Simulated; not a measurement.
The system is BaMn2P2.

```
CELL_PARAMETERS angstrom
-2.01850 2.01850 6.53050
2.01850 -2.01850 6.53050
2.01850 2.01850 -6.53050
ATOMIC_POSITIONS crystal
Ba 0.00000 0.00000 0.00000
Mn 0.25000 0.75000 0.50000
Mn 0.75000 0.25000 0.50000
P 0.64300 0.64300 0.00000
P 0.35700 0.35700 0.00000
```

| Property | Result |
| --- | --- |
| Program | unnamed code |
| Task | relaxation of cell and atoms |
| Functional | revPBE |
| Dispersion | D4 |
| Potentials or basis | built-in PAW |
| Cutoff | 420 eV (not typed: the program's choice for these potentials) |
| k mesh | 9 × 9 × 9 |
| Occupations | fermi-dirac, width 0.05 eV |
| Spin | collinear spin, ferromagnetic start |
| Starting moments | [0.0, 4.0, 4.0, 0.0, 0.0] μB |

At the start: volume 21.29 Å³/atom.

Task: How do energy, volume and symmetry change on relaxing?

Result: It ends after 8 steps and the volume is 17.96 Å³/atom (-15.6 %); space group I4/mmm (No. 139, to 0.05 Å); moment 2.94 μB per cell.

Step by step:
```tsv
step	energy change (eV)	largest force (eV/Å)	volume (Å³)
1	0.0000	1.2504	106.43
2	-0.6969	1.2234	96.76
3	-0.8179	1.4904	85.98
4	-1.0166	0.4372	90.06
5	-1.0303	0.1201	90.28
6	-1.0327	0.0104	89.81
7	-1.0328	0.0000	89.78
8	-1.0302	0.0003	89.78
```

Final structure:
```cif
data_structure
_symmetry_space_group_name_H-M 'P 1'
_symmetry_Int_Tables_number 1
_cell_length_a 6.9063
_cell_length_b 6.9063
_cell_length_c 6.9063
_cell_angle_alpha 148.473
_cell_angle_beta 148.473
_cell_angle_gamma 45.188
_cell_volume 89.78
loop_
_atom_site_label
_atom_site_type_symbol
_atom_site_fract_x
_atom_site_fract_y
_atom_site_fract_z
_atom_site_occupancy
Ba1 Ba 0.00000 0.00000 0.00000 1
Mn1 Mn 0.25000 0.75000 0.50000 1
Mn2 Mn 0.75000 0.25000 0.50000 1
P1 P 0.65043 0.65043 0.00000 1
P2 P 0.34957 0.34957 0.00000 1
```

Caveat: the volume moved by over 15 %; the plane-wave basis is chosen anew once the cell has moved, so the energies of steps on either side of that aren't comparable; the volume moved by -16 % from the deposited cell, more than functionals usually miss; only a ferromagnetic start was run, and an antiferromagnetic order may lie lower in energy; the PAW data sets come from PBE, with cores solved anew for the run's functional, which leaves a small shift of forces and pressure.

Timing: the revPBE+D4 cell relaxation behind this (5 atoms in its input) took 5 min on 2 threads of Intel Xeon at 2.5 GHz (Skylake/Cascade Lake), with a peak memory of 0.73 GiB. The command was `dft run input.yaml --threads 2 --pin off --max-ram 5632MiB --backend cpu --events-out ev --progress --plain --runs-dir out`. The host was shared, and the program was a development build.
